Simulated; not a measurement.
Write the native input for the program that does the following.

* Task: single point
* Functional: PBE
* Potentials or basis: built-in PAW
* Cutoff: 420 eV (not typed: the program's choice for these potentials)
* k mesh: 9 × 9 × 9
* Occupations: gaussian, width 0.012 eV
* Spin: no spin polarisation

AlAs:

```
CELL_PARAMETERS angstrom
0.00000 2.64846 2.64846
2.64846 0.00000 2.64846
2.64846 2.64846 0.00000
ATOMIC_POSITIONS crystal
As 0.00000 0.00000 0.00000
Al 0.50000 0.50000 0.50000
```

Measurements of this composition are mostly on another form, of space group No. 216.

One way to write it, as run:

input.yaml

```yaml
crystal:
  lattice:
    - [0.0, 2.648456, 2.648456]
    - [2.648456, 0.0, 2.648456]
    - [2.648456, 2.648456, 0.0]
  atoms:
    - { symbol: As, position: [0.0, 0.0, 0.0] }
    - { symbol: Al, position: [0.5, 0.5, 0.5] }
hamiltonian:
  xc: pbe
  pseudopotentials: { kind: paw }
kpoints:
  mp_grid: { grid: [9, 9, 9] }
scf:
  occupations: { method: gaussian, width: 0.012 }
output:
  forces: true
  stress: true
  eigenvalues: true
```

Potentials or basis: built-in PAW.

Run with:

```console
$ dft run input.yaml --threads 2 --pin off --max-ram 5632MiB --backend cpu --events-out ev --progress --plain --runs-dir out
```

Results of the run:

| Property | Result |
| --- | --- |
| Pressure | 0.0 GPa |
| Band gap on the k mesh | none (metal or under the smearing width) |

Wall time 0.71 s on 2 threads of Arm Neoverse V2 (shared host), peak memory 0.28 GiB.
